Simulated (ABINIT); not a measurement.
HgS, 2 atoms in the cell. Symmetry: F-43m, No. 216, cubic system. The conventional cell has a = 5.852 Å, b = 5.852 Å, c = 5.852 Å, α = 90.00°, β = 90.00°, γ = 90.00°. Hg (site symmetry -43m) has 4 S at 2.53 Å as nearest neighbours. Around S (site symmetry -43m) lie 4 Hg at 2.53 Å. Measurements of this composition are mostly on another form, of space group No. 152.

| Item | Value |
| --- | --- |
| Program | ABINIT 10.8.3 (patched build) |
| Task | equation of state |
| Functional | PBE |
| Potentials or basis | JTH PAW PBE v2.0 |
| Cutoff | 544 eV |
| k mesh | 8 × 8 × 8 |
| Occupations | fermi-dirac, width 0.05 eV |
| Spin | no spin polarisation |
| Fine-grid cutoff | 1088.46 eV |

Potentials or basis: JTH PAW PBE v2.0.

Launch:

```bash
$ abinit run.abi > log 2>&1
```

Hardware: 1 thread of Arm Neoverse V2, on a shared host.

Estimate the wall time of this run.

Run time: 2.5 min on 1 thread of Arm Neoverse V2, with other jobs on the host, peak memory 0.16 GiB. Counts: scf iterations 112, mpi ranks 1, k points 29, bands 13, plane waves 1374.
